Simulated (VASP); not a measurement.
# Tm (Im-3m) in VASP: notebook, part 2 of 2

VASP 6.6.1. Earlier steps stand in the parts before.

**5. Single point, PBE, collinear spin, ferromagnetic start**

This run uses another cell than the first one, of the same volume but with other edges.

Input file INCAR:

```
ADDGRID  = F            
ALGO     = Normal         # electronic algorithm
EDIFF    = 1E-6           # SCF threshold, eV
ENCUT    = 500            # plane-wave cutoff, eV
GGA      = PE             # functional
ISIF     = 2              # what is computed and relaxed
ISMEAR   = -1             # smearing method
ISPIN    = 2              # spin polarisation
LASPH    = T              # aspherical terms in the spheres
LCHARG   = F              # write CHGCAR
LMAXMIX  = 6              # l up to which the mixer works
LORBIT   = 11             # projections on sites
LREAL    = F              # projectors in reciprocal space
LWAVE    = F              # write WAVECAR
MAGMOM   = 2              # initial moments
NELM     = 100            # most SCF steps
PREC     = Accurate       # precision mode
SIGMA    = 0.1            # smearing width, eV
```

Input file KPOINTS:

```
k-points
0
Gamma
  3 3 3
```

Input file POSCAR:

```
Tm
1.0
   -1.8621100000      1.9916120000      1.9516370000
    1.9655340000     -2.0016460000      2.0650950000
    1.8577320000      1.9972680000     -1.9616710000
Tm
1
Direct
   -0.0415270000     -0.0161680000     -0.0347540000
```

The run is started by

```
cat potpaw_PBE.64/Tm/POTCAR > POTCAR
mpirun -np 1 vasp_std > vasp.out
```

It took 74 s on 1 thread of Intel Xeon Platinum 8259CL at 2.50GHz (Skylake/Cascade Lake), shared host; peak memory 0.18 GiB.

These settings aren't checked as converged: the numbers below hold their error.

What came out:

```yaml
Free_energy: -3.9178 eV
Pressure: 3.5 GPa
Band_gap_on_the_k_mesh: none (metal or under the smearing width)
Net_moment: 0.74 μB per cell
Site_moments: Tm +1.04 μB
Valence_electrons_inside_the_program's_atomic_spheres: Tm 21.09
```

Caveat: the k mesh is coarse (spacing up to 0.76 Å⁻¹), so the values aren't converged; the magnetic or orbital state may not be the lowest; spin-orbit coupling is left out, which moves the levels of the heavy elements.

**6. Single point, PBE, collinear spin, ferromagnetic start**

Changes to INCAR since step 5:

```diff
@@ -3,3 +3,3 @@
 EDIFF    = 1E-6           # SCF threshold, eV
-ENCUT    = 500            # plane-wave cutoff, eV
+ENCUT    = 200            # plane-wave cutoff, eV
 GGA      = PE             # functional
```

Input file KPOINTS:

```
k-points
0
Gamma
  5 5 5
```

Input file POSCAR:

```
Tm
1.0
   -1.9705499473      1.9705499473      1.9705499473
    1.9705499473     -1.9705499473      1.9705499473
    1.9705499473      1.9705499473     -1.9705499473
Tm
1
Direct
    0.0000000000      0.0000000000      0.0000000000
```

Potentials or basis: VASP PAW PBE potentials, release 64 (Tm).

The run is started by

```
cat potpaw_PBE.64/Tm/POTCAR > POTCAR
mpirun -np 1 vasp_std > vasp.out
```

OUTCAR:

```text
EDIFF = 1E-6
   ENCUT = 200
   GGA = PE
   ISIF = 2
   ISMEAR = -1
   ISPIN = 2
   LASPH = T
   LORBIT = 11
   LREAL = F
   NELM = 100
   PREC = Accurate

 Found     10 irreducible k-points:

 Following reciprocal coordinates:
            Coordinates               Weight
  0.000000  0.000000  0.000000      1.000000
  0.200000  0.000000  0.000000     12.000000
  0.400000  0.000000  0.000000     12.000000
  0.200000  0.200000  0.000000     24.000000
  0.400000  0.200000  0.000000     24.000000
  0.200000  0.200000  0.200000      8.000000
   k-points           NKPTS =     10   k-points in BZ     NKDIM =     10   number of bands    NBANDS=     16
   number of dos      NEDOS =    301   number of ions     NIONS =      1
   total plane-waves  NPLWV =   4096
   dimension x,y,z NGX =    16 NGY =   16 NGZ =   16
   dimension x,y,z NGXF=    32 NGYF=   32 NGZF=   32
   ions per type =               1
   NGX,Y,Z   is equivalent  to a cutoff of   7.79,  7.79,  7.79 a.u.
   NGXF,Y,Z  is equivalent  to a cutoff of  15.59, 15.59, 15.59 a.u.
 SYSTEM =  unknown system
   PREC   = accura    normal or accurate (medium, high low for compatibility)
   ISTART =      0    job   : 0-new  1-cont  2-samecut
   ICHARG =      2    charge: 1-file 2-atom 10-const
   ISPIN  =      2    spin polarized calculation?
   LNONCOLLINEAR =      F non collinear calculations
[... 186 lines left out ...]
      6       1.9020      0.99602
[... 91 lines left out ...]
      3     -21.0981      1.00000
      4     -21.0981      1.00000
      5       1.7320      0.99927
      6       2.0290      0.98599
[... 8 lines left out ...]
     15       8.2627      0.00000
     16       8.2627      0.00000

 [... further k-points ...]

------------------------ aborting loop because EDIFF is reached ----------------------------------------

  FORCE on cell =-STRESS in cart. coord.  units (eV):
  Direction    XX          YY          ZZ          XY          YZ          ZX
  --------------------------------------------------------------------------------------
  -------------------------------------------------------------------------------------
  Total       -8.8702523     -8.8702523     -8.8702523      0.0000000      0.0000000      0.0000000
  in kB     -464.3273053   -464.3273053   -464.3273053      0.0000000      0.0000000      0.0000000
  external PRESSURE =    -464.3273053 kB  Pullay stress =       0.0000000 kB

 VOLUME and BASIS-vectors are now :
 -----------------------------------------------------------------------------
  energy-cutoff  :      200.00
  volume of cell :       30.61
      direct lattice vectors                 reciprocal lattice vectors
    -1.970549947  1.970549947  1.970549947     0.000000000  0.253736273  0.253736273
     1.970549947 -1.970549947  1.970549947     0.253736273  0.000000000  0.253736273
     1.970549947  1.970549947 -1.970549947     0.253736273  0.253736273  0.000000000

 POSITION                                       TOTAL-FORCE (eV/Angst)
 -----------------------------------------------------------------------------------
      0.00000      0.00000      0.00000         0.000000     -0.000000      0.000000
 -----------------------------------------------------------------------------------
    total drift:                                0.000000      0.000000     -0.000000

  FREE ENERGIE OF THE ION-ELECTRON SYSTEM (eV)
  ---------------------------------------------------
  free  energy   TOTEN  =        -3.0583996762 eV

  energy  without entropy=       -2.7930540706  energy(sigma->0) =       -2.92572687

 total charge

# of ion       s       p       d       f       tot
--------------------------------------------------
    1        2.215   6.460   0.506  12.471  21.652

 magnetization (x)

# of ion       s       p       d       f       tot
--------------------------------------------------
    1        0.002  -0.022  -0.025   1.348   1.303
```

stdout:

```text
POSCAR found type information on POSCAR Tm
 POSCAR found :  1 types and       1 ions
 scaLAPACK will be used
 LDA part: xc-table for (Slater+PW92), standard interpolation
 POSCAR, INCAR and KPOINTS ok, starting setup
 FFT: planning ... GRIDC
 FFT: planning ... GRID_SOFT
 FFT: planning ... GRID
 WAVECAR not read
 entering main loop
```

It took 36 s on 1 thread of Intel Xeon Platinum 8259CL at 2.50GHz (Skylake/Cascade Lake), shared host; peak memory 0.12 GiB.

The run converged, but a check on its numbers failed (symmetry, net force, bounds or a known fault of this set-up), so they aren't taken as properties of the crystal.

Caveat: the k mesh is coarse (spacing up to 0.45 Å⁻¹), so the values aren't converged; the cutoff lies under the usual one of these potentials, so the numbers hold a large basis-set error; the magnetic or orbital state may not be the lowest; the pressure on the cell as given is tens of GPa; spin-orbit coupling is left out, which moves the levels of the heavy elements.

**7. The reference run**

An earlier run on the cell as given: functional PBE; potentials or basis VASP PAW PBE potentials, release 64 (Tm); cutoff 520 eV; k mesh 10 × 10 × 10; occupations fermi-dirac, width 0.05 eV; collinear spin, ferromagnetic start; starting moments [2.0] μB.

* Pressure: 2.8 GPa
* Band gap on the k mesh: none (metal or under the smearing width)
* Net moment: 1.14 μB per cell
* Site moments: Tm +1.22 μB
* Valence electrons inside the program's atomic spheres: Tm 21.06
